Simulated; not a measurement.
# A series in volume scale on W

Free energy against uniform scaling of the volume at fixed shape and fractions; periodic cell, basis, potentials, k mesh and filling as listed. The results are calculated, by an electronic-structure code.

The cell before it is scaled or strained (space group Fm-3m, No. 225):
```
CELL_PARAMETERS angstrom
0.00000 2.03000 2.03000
2.03000 0.00000 2.03000
2.03000 2.03000 0.00000
ATOMIC_POSITIONS crystal
W 0.00000 0.00000 0.00000
```

Settings of every row: functional PBE; dispersion none; potentials all-electron LAPW; k mesh 12x12x12; k shift 0x0x0; occupations fermi dirac; smearing width 0.3 eV; spin none.

Limits: coarse k mesh, up to 40 meV an atom off; wide smearing; no spin-orbit coupling, which can matter with elements this heavy.

```csv
row,volume scale,V (Å³/atom),energy above lowest point (meV/atom)
1,0.94,15.727,35.1
2,0.97,16.229,?
3,1,16.731,0
4,1.03,17.233,21.5
5,1.06,17.735,64.1
```

Question: what energy above lowest point should row 2 give?

Worked fit of energy above lowest point. Take u = (V_r/V)^(2/3) − 1 with V_r = 16.982 Å³ an atom, which is twice the finite (Eulerian) strain; such expansions in the strain, on which the Birch-Murnaghan equation of state is built, carry the rest volume and the bulk modulus. The shown rows have u = 0.05252, 0.00998, -0.00973, -0.02851. Least squares give energy above lowest point = 7.9 − 1095.8 × u + 30725 × u² meV/atom; a straight line predicts inner rows, each left out in turn, worse (root mean square 31 against 0.064 meV/atom). All shown rows lie on it to the printed digit. Its lowest point lies at u = 0.0178, or V = 16.54 Å³ an atom, and the curvature there gives the bulk modulus at fixed shape and fractions, B = (4/9)(1 + u)² E″(u)/V = 274 GPa. The withheld row has u = 0.0307, so the fit gives 7.9 − 1095.8 × (0.0307) + 30725 × (0.0307)² = 3.2 meV/atom.

The calculation gave 3.1 meV/atom. The fit lies 0.1 meV/atom (3.2 % of the value, 0.16 % of the column's range) above it, one unit of the last digit.

Cost: 4 timed runs behind this took 8.7 to 10 s of wall time each, on one thread of Arm Neoverse V2. The hosts were shared with other jobs. The program was a development build.
